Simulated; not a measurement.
## AlP under changes of volume

One of the cells (20.246 Å³/atom); the others are scaled copies at fixed shape and fractional positions:

```
CELL_PARAMETERS angstrom
0.00000 2.72550 2.72550
2.72550 0.00000 2.72550
2.72550 2.72550 0.00000
ATOMIC_POSITIONS crystal
P 0.75000 0.75000 0.75000
Al 0.00000 0.00000 0.00000
```

* Program: an electronic-structure code
* Functional: r2SCAN
* Potentials or basis: built-in PAW
* Cutoff: 500 eV (not typed: the program's choice for these potentials)
* k mesh: 8 × 8 × 8
* Occupations: fermi-dirac, width 0.05 eV
* Spin: no spin polarisation

| volume (Å³/atom) | energy over the lowest point (meV/atom) | pressure (GPa) | gap on the mesh (eV) |
| --- | --- | --- | --- |
| 19.031 | 36.24 | 8.2 | 1.78 |
| 19.436 | 18.81 | 5.7 | 1.82 |
| 19.841 | ? | ? | ? |
| 20.246 | 1.23 | 1.4 | 1.90 |
| 20.651 | 0.00 | -0.4 | 1.94 |
| 21.056 | 3.18 | -2.1 | 1.97 |
| 21.461 | 10.34 | -3.6 | 2.00 |

What does the run at 19.841 Å³/atom give?

Energy over the lowest point 7.33 meV/atom; pressure 3.4 GPa; gap on the mesh 1.86 eV.

Worked out: A Birch-Murnaghan fit of order 3 (a polynomial in V^(-2/3)) to the other rows has its minimum at 20.56 Å³/atom with B0 = V·E''(V) = 90 GPa and B' = 4.1. It gives 7.33 meV/atom at 19.841 Å³/atom, against the run's 7.33, and -dE/dV = 3.4 GPa, against 3.4. A straight line through the other rows of the gap, of slope 1.86 eV per unit of ln V, gives 1.86 eV, against the run's 1.86.

Energies are extrapolated to zero smearing.

Caveats: the PAW data sets come from PBE, with cores solved anew for the run's functional, which leaves a small shift of forces and pressure.

A mesh can miss the band edges.

Time and hardware: 7 timed runs behind this (r2SCAN single point; inputs of 2 atoms) took 2 to 2.7 s of wall time each (median 2.2 s), on 2 threads of AMD EPYC 7R43 (Zen 3). Launch command: `dft run input.yaml --threads 2 --pin off --max-ram 5632MiB --backend cpu --events-out ev --progress --plain --runs-dir out`. The hosts were shared, so the times are rough. The program was a development build.
